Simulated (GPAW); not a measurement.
W:

```xyz
1
Lattice="-1.5823 1.5823 1.5823 1.5823 -1.5823 1.5823 1.5823 1.5823 -1.5823" Properties=species:S:1:pos:R:3 pbc="T T T"
W     0.0000    0.0000    0.0000
```

- Program: GPAW 26.7.0
- Task: relaxation of cell and atoms
- Functional: PBEsol
- Dispersion: D4
- Potentials or basis: PAW data sets generated in the run's folder for this functional
- Cutoff: 600 eV
- Basis: pw
- k mesh: 12 × 12 × 12
- Occupations: fermi-dirac, width 0.05 eV
- Spin: no spin polarisation

At the start: pressure -7.2 GPa; volume 15.85 Å³/atom.

Task: Where does the relaxation end?

Result: Over 3 steps the energy falls by 7.9 meV/atom and the volume is 15.49 Å³/atom (-2.3 %); space group Im-3m (No. 229, to 0.05 Å).

The path:
```tsv
step	energy change (eV)	largest force (eV/Å)	pressure (GPa)	volume (Å³)
1	0.0000	0.0000	-7.15	15.85
2	-0.0070	0.0000	2.45	15.37
3	-0.0079	0.0000	-0.05	15.49
```

Final structure:
```
W
1.0
    -1.57038    1.57038    1.57038
     1.57038   -1.57038    1.57038
     1.57038    1.57038   -1.57038
W
1
Direct
  0.00000 0.00000 0.00000
```

Caveat: the real-space grid changes only in steps as the cell moves; pairwise dispersion overbinds metals, which lowers pressure and volume.

Time and hardware: a run of the PBEsol+D4 cell relaxation behind this took 27 s of wall time on one thread of Arm Neoverse V2. The host was shared with other jobs.
